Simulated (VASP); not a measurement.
The system is Al2O3.

```xyz
10
Lattice="2.3988 1.3849 4.4627 -2.3988 1.3849 4.4627 0.0000 -2.7699 4.4627" Properties=species:S:1:pos:R:3 pbc="T T T"
Al    0.0000    0.0000    9.2806
Al    0.0000    0.0000    4.1075
Al    0.0000    0.0000    6.6941
Al    0.0000    0.0000    0.0000
O    -0.6910   -1.2973    5.4640
O    -1.4690   -0.0502    7.9241
O     0.7780   -1.2471    7.9241
O    -0.7780    1.2471    5.4640
O     1.4690    0.0502    5.4640
O     0.6910    1.2973    7.9241
```

Measurements of this composition are mostly on another form, of space group No. 167.

Base run:

- Program: VASP 6.6.1
- Functional: r2SCAN
- Potentials or basis: VASP PAW PBE potentials, release 64 (Al, O)
- Cutoff: 520 eV
- k mesh: 5 × 5 × 5
- Occupations: fermi-dirac, width 0.05 eV
- Spin: no spin polarisation

Its results: band gap on the k mesh 6.95 eV, indirect (least direct gap 6.97 eV).

Q: After a change of settings the same cell gave: band gap on the k mesh 6.19 eV, indirect (least direct gap 6.21 eV). Which change was it?
A. functional from r2SCAN to LDA; potentials or basis from VASP PAW PBE potentials, release 64 (Al, O) to VASP PAW LDA potentials, release 64 (Al, O)
B. functional from r2SCAN to SCAN
C. functional from r2SCAN to PBEsol
D. functional from r2SCAN to RPBE

A: D.

r2SCAN gives the wider gap, since meta-GGAs in the generalised Kohn-Sham scheme recover part of the derivative discontinuity.

Run times: 11 timed runs behind this (inputs of 10 atoms) took 2.9 to 14 min of wall time each (median 4.5 min), on one MPI rank of Intel Xeon Platinum 8375C (Ice Lake). Among them: PBEsol band structure, 2.9 min; RPBE band structure, 3.9 min; LDA band structure, 3.9 min; r2SCAN band structure, 14 min. The times give a sense of scale, and aren't a controlled comparison. The hosts were shared with other jobs, which can slow a run.
